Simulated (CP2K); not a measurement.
# CoO (Fm-3m) in CP2K: settings compared, part 2 of 2

CP2K 2026.2. The steps go on from the part before.

### Step 4. Band structure, r2SCAN, collinear spin, ferromagnetic start

File coo_bands.inp:

```
&GLOBAL
  PROJECT coo_bands
  RUN_TYPE ENERGY_FORCE
  PRINT_LEVEL LOW
&END GLOBAL
&FORCE_EVAL
  METHOD QS
  STRESS_TENSOR ANALYTICAL
  &DFT
    BASIS_SET_FILE_NAME BASIS_MOLOPT_UZH
    POTENTIAL_FILE_NAME POTENTIAL_UZH
    UKS T
    MULTIPLICITY 4
    &MGRID
      CUTOFF 1250
      REL_CUTOFF 60
      NGRIDS 4
    &END MGRID
    &QS
      METHOD GPW
      EPS_DEFAULT 1.0E-9
    &END QS
    &KPOINTS
      SCHEME MONKHORST-PACK 11 11 11
      GAMMA_CENTERED T
      SYMMETRY T
      SYMMETRY_BACKEND SPGLIB
    &END KPOINTS
    &SCF
      SCF_GUESS ATOMIC
      EPS_SCF 1.0E-6
      MAX_SCF 150
      ADDED_MOS 13 16
      CHOLESKY OFF
      EPS_EIGVAL 1.0E-7
      &DIAGONALIZATION ON
        ALGORITHM STANDARD
      &END DIAGONALIZATION
      &MIXING ON
        METHOD PULAY_MIXING
        ALPHA 0.4
        BETA 1.5
        NBUFFER 6
      &END MIXING
      &SMEAR ON
        METHOD FERMI_DIRAC
        ELECTRONIC_TEMPERATURE [K] 580.226
      &END SMEAR
    &END SCF
    &XC
      &XC_FUNCTIONAL
        &MGGA_X_R2SCAN
        &END MGGA_X_R2SCAN
        &MGGA_C_R2SCAN
        &END MGGA_C_R2SCAN
      &END XC_FUNCTIONAL
    &END XC
    &PRINT
      &KPOINTS ON
      &END KPOINTS
      &MULLIKEN ON
      &END MULLIKEN
      &MO ON
        ENERGIES T
        OCCUPATION_NUMBERS T
        &EACH
          QS_SCF 0
        &END EACH
        ADD_LAST NUMERIC
      &END MO
      &LOWDIN ON
      &END LOWDIN
      &HIRSHFELD ON
        SHAPE_FUNCTION DENSITY
      &END HIRSHFELD
      &BAND_STRUCTURE
        FILE_NAME bands.bs
        ADDED_MOS 2
        &KPOINT_SET
          UNITS B_VECTOR
          NPOINTS 10
          SPECIAL_POINT GAMMA 0.00000000 0.00000000 0.00000000
          SPECIAL_POINT X 0.50000000 0.00000000 0.50000000
          SPECIAL_POINT W 0.50000000 0.25000000 0.75000000
          SPECIAL_POINT K 0.37500000 0.37500000 0.75000000
          SPECIAL_POINT GAMMA 0.00000000 0.00000000 0.00000000
          SPECIAL_POINT L 0.50000000 0.50000000 0.50000000
          SPECIAL_POINT U 0.62500000 0.25000000 0.62500000
          SPECIAL_POINT W 0.50000000 0.25000000 0.75000000
          SPECIAL_POINT L 0.50000000 0.50000000 0.50000000
          SPECIAL_POINT K 0.37500000 0.37500000 0.75000000
        &END KPOINT_SET
        &KPOINT_SET
          UNITS B_VECTOR
          NPOINTS 10
          SPECIAL_POINT U 0.62500000 0.25000000 0.62500000
          SPECIAL_POINT X 0.50000000 0.00000000 0.50000000
        &END KPOINT_SET
      &END BAND_STRUCTURE
    &END PRINT
  &END DFT
  &SUBSYS
    &CELL
      ABC 3.0143962082 3.0143962082 3.0143962082
      ALPHA_BETA_GAMMA 60.0000000009 60.0000000003 60.0000000003
      PERIODIC XYZ
    &END CELL
    &COORD
      SCALED
      Co  0.0000000000 0.0000000000 0.0000000000
      O   0.5000000000 0.5000000000 0.5000000000
    &END COORD
    &KIND Co
      BASIS_SET DZVP-MOLOPT-SCAN-GTH-q17
      POTENTIAL GTH-SCAN-q17
      MAGNETIZATION 2.0
    &END KIND
    &KIND O
      BASIS_SET DZVP-MOLOPT-SCAN-GTH-q6
      POTENTIAL GTH-SCAN-q6
    &END KIND
    &PRINT
      &ATOMIC_COORDINATES ON
      &END ATOMIC_COORDINATES
      &CELL ON
      &END CELL
      &SYMMETRY ON
      &END SYMMETRY
    &END PRINT
  &END SUBSYS
  &PRINT
    &FORCES ON
    &END FORCES
    &STRESS_TENSOR ON
    &END STRESS_TENSOR
  &END PRINT
&END FORCE_EVAL
```

Potentials or basis: POTENTIAL_UZH Co GTH-SCAN-q17, O GTH-SCAN-q6; DZVP-MOLOPT-SCAN-GTH basis.

The run is started by

```sh
OMP_NUM_THREADS=2 cp2k.psmp -i coo_bands.inp -o coo_bands.out
```

coo_bands.out:

```text

 CP2K| version string:                                       CP2K version 2026.2
 CP2K| Input file name                                             coo_bands.inp

 GLOBAL| Force Environment number                                              1
 GLOBAL| Basis set file name                                    BASIS_MOLOPT_UZH
 GLOBAL| Potential file name                                       POTENTIAL_UZH
 GLOBAL| MM Potential file name                                     MM_POTENTIAL
 GLOBAL| Coordinate file name                                      __STD_INPUT__
 GLOBAL| Method name                                                        CP2K
 GLOBAL| Project name                                                  coo_bands
 GLOBAL| Run type                                                   ENERGY_FORCE
 GLOBAL| FFT library                                                       FFTW3
[... 5 lines left out ...]
 GLOBAL| Global print level                                                  LOW
 GLOBAL| Total number of message passing processes                             1
 GLOBAL| Number of threads for this process                                    2
 GLOBAL| CPU model name                                                  UNKNOWN

 CELL| Volume [angstrom^3]:                                            19.368055
 CELL| Vector a [angstrom]:       3.014     0.000     0.000   |a| =     3.014396
 CELL| Vector b [angstrom]:       1.507     2.611     0.000   |b| =     3.014396
 CELL| Vector c [angstrom]:       1.507     0.870     2.461   |c| =     3.014396
 CELL| Angle (b,c), alpha [degree]:                                    60.000000
 CELL| Angle (a,c), beta  [degree]:                                    60.000000
 CELL| Angle (a,b), gamma [degree]:                                    60.000000
 CELL| Numerically orthorhombic:                                              NO
 CELL| Periodicity                                                           XYZ

 CELL_REF| Volume [angstrom^3]:                                        19.368055
 CELL_REF| Vector a [angstrom     3.014     0.000     0.000   |a| =     3.014396
 CELL_REF| Vector b [angstrom     1.507     2.611     0.000   |b| =     3.014396
 CELL_REF| Vector c [angstrom     1.507     0.870     2.461   |c| =     3.014396
 CELL_REF| Angle (b,c), alpha [degree]:                                60.000000
 CELL_REF| Angle (a,c), beta  [degree]:                                60.000000
 CELL_REF| Angle (a,b), gamma [degree]:                                60.000000
 CELL_REF| Numerically orthorhombic:                                          NO
 CELL_REF| Periodicity                                                       XYZ
[... 9 lines left out ...]
 TOTAL NUMBERS AND MAXIMUM NUMBERS
[... 626 lines left out ...]
 # Total charge and spin       13.000000    10.000000    -0.000000     3.000000

 !-----------------------------------------------------------------------------!

 !-----------------------------------------------------------------------------!
                           Hirshfeld Charges

  #Atom  Element  Kind  Ref Charge     Population       Spin moment  Net charge
      1       Co     1      17.000    9.716   7.009            2.706      0.275
      2       O      2       6.000    3.284   2.991            0.294     -0.275

  Total Charge                                                            0.000
 !-----------------------------------------------------------------------------!

 LOWDIN POPULATION ANALYSIS

 #  Atom  Element  Kind  Atomic population (alpha,beta) Net charge  Spin moment
       1     Co       1        10.007627     7.282878    -0.290505     2.724749
       2     O        2         2.992373     2.717122     0.290505     0.275251
 # Total charge and spin       13.000000    10.000000    -0.000000     3.000000

 KPOINTS| Band Structure Calculation
 KPOINTS| Number of k-point sets                                               2
 KPOINTS| Number of added MOs/bands                                            2
 KPOINTS| Number of k-points in set    1                                      91
 KPOINTS| In units of b-vector [2pi/Bohr]
 KPOINTS| Special point     1       GAMMA     0.000000     0.000000     0.000000
 KPOINTS| Special point     2           X     0.500000     0.000000     0.500000
 KPOINTS| Special point     3           W     0.500000     0.250000     0.750000
 KPOINTS| Special point     4           K     0.375000     0.375000     0.750000
 KPOINTS| Special point     5       GAMMA     0.000000     0.000000     0.000000
 KPOINTS| Special point     6           L     0.500000     0.500000     0.500000
 KPOINTS| Special point     7           U     0.625000     0.250000     0.625000
 KPOINTS| Special point     8           W     0.500000     0.250000     0.750000
 KPOINTS| Special point     9           L     0.500000     0.500000     0.500000
 KPOINTS| Special point    10           K     0.375000     0.375000     0.750000
 KPOINTS| Number of k-points in set    2                                      11
 KPOINTS| In units of b-vector [2pi/Bohr]
 KPOINTS| Special point     1           U     0.625000     0.250000     0.625000
 KPOINTS| Special point     2           X     0.500000     0.000000     0.500000

 ENERGY| Total FORCE_EVAL ( QS ) energy [hartree]           -161.380759716746638

 FORCES| Atomic forces [hartree/bohr]
 FORCES|   Atom     x               y               z               |f|
 FORCES|      1 -1.42937260E-14  8.37349059E-15  5.53117600E-14   5.77392132E-14
 FORCES|      2  1.23306339E-13  7.92079467E-14  6.35451552E-14   1.59738345E-13
 FORCES| Sum     1.09012613E-13  8.75814373E-14  1.18856915E-13
 FORCES| Total atomic force                                       1.83524451E-13

 STRESS| Analytical stress tensor [bar]
 STRESS|                        x                   y                   z
 STRESS|      x       -6.92943070583E+04  -9.16924397803E-03  -6.05208943602E-03
 STRESS|      y       -9.16924397803E-03  -6.92942964840E+04  -3.73819766564E-03
 STRESS|      z       -6.05208943602E-03  -3.73819766564E-03  -6.92942970067E+04
 STRESS| 1/3 Trace                                            -6.92943001830E+04
 STRESS| Determinant                                          -3.32730443811E+14

 STRESS| Eigenvectors and eigenvalues of the analytical stress tensor [bar]
 STRESS|                        1                   2                   3
 STRESS| Eigenvalues  -6.92943151434E+04  -6.92942942315E+04  -6.92942911740E+04
 STRESS|      x           0.804539122583     -0.347552310530     -0.481585082493
 STRESS|      y           0.468478569642     -0.127002154632      0.874298737564
 STRESS|      z           0.365026889449      0.929019829801     -0.060642607259
```

Results:

* Free energy: -4391.3938 eV
* Pressure: -6.9 GPa
* Net moment: 3.00 μB per cell
* Absolute moment: 3.04 μB per cell
* Site moments: Co +2.77; O +0.23 μB
* Mulliken charges: Co +0.89; O -0.89 e
* Hirshfeld charges: Co +0.28; O -0.28 e

Caveat: Mulliken charges move with the basis; the basis of atomic orbitals isn't converged, which shifts pressures, moduli and gaps; a cell with one magnetic atom can't hold antiferromagnetic order, which such compounds often take.

### Step 5. For comparison

An earlier run on the cell as given: functional PBE; potentials or basis POTENTIAL_UZH Co GTH-PBE-q17, O GTH-PBE-q6; TZVP-MOLOPT-PBE-GTH basis; density cutoff 11565 eV; k mesh 11 × 11 × 11; occupations fermi-dirac, width 0.05 eV; collinear spin, ferromagnetic start; starting moments [2.0, 0.0] μB.

- Pressure: -0.3 GPa
- Net moment: 2.99 μB per cell
- Absolute moment: 3.01 μB per cell
- Site moments: Co +2.74; O +0.26 μB
- Mulliken charges: Co +0.96; O -0.96 e
- Hirshfeld charges: Co +0.23; O -0.23 e

### Step 6. Overview

| task | level | potentials or basis | smearing | EPS_DEFAULT | NGRIDS | points a segment of the path (NPOINTS) | bands added on the path | CUTOFF of the grids | pressure (GPa) | moment (μB) |
| --- | --- | --- | --- | --- | --- | --- | --- | --- | --- | --- |
| band structure | PBEsol | POTENTIAL_UZH Co GTH-PBE-q17, O GTH-PBE-q6; DZVP-MOLOPT-PBE-GTH basis | fermi-dirac 0.1 eV | 1.0E-9 | 4 | 8 | 2 | 850 Ry | -8.9 | 2.97 |
| band structure | LDA | GTH_POTENTIALS Co GTH-PADE-q17, O GTH-PADE-q6; DZVP-MOLOPT-PBE-GTH basis | fermi-dirac 0.05 eV | 1.0E-10 | 5 | 6 | 4 | 850 Ry | -17.9 | 3.00 |
| band structure | r2SCAN | POTENTIAL_UZH Co GTH-SCAN-q17, O GTH-SCAN-q6; DZVP-MOLOPT-SCAN-GTH basis | fermi-dirac 0.05 eV | 1.0E-9 | 4 | 10 | 2 | 1250 Ry | -6.9 | 3.00 |
| single point | PBE | POTENTIAL_UZH Co GTH-PBE-q17, O GTH-PBE-q6; TZVP-MOLOPT-PBE-GTH basis | fermi-dirac 0.05 eV | 1.0E-10 | 4 | - | - | 850 Ry | -0.3 | 2.99 |

Alike in all rows: spin collinear, ferromagnetic start; cell as given; k mesh 11 × 11 × 11.

Caveats: the basis of atomic orbitals isn't converged, which shifts pressures, moduli and gaps; a cell with one magnetic atom can't hold antiferromagnetic order, which such compounds often take; the potentials were made for another functional, which shifts forces and pressure (some runs).

Total energies depend on the potentials used, so only differences within one code and one set of settings carry meaning.
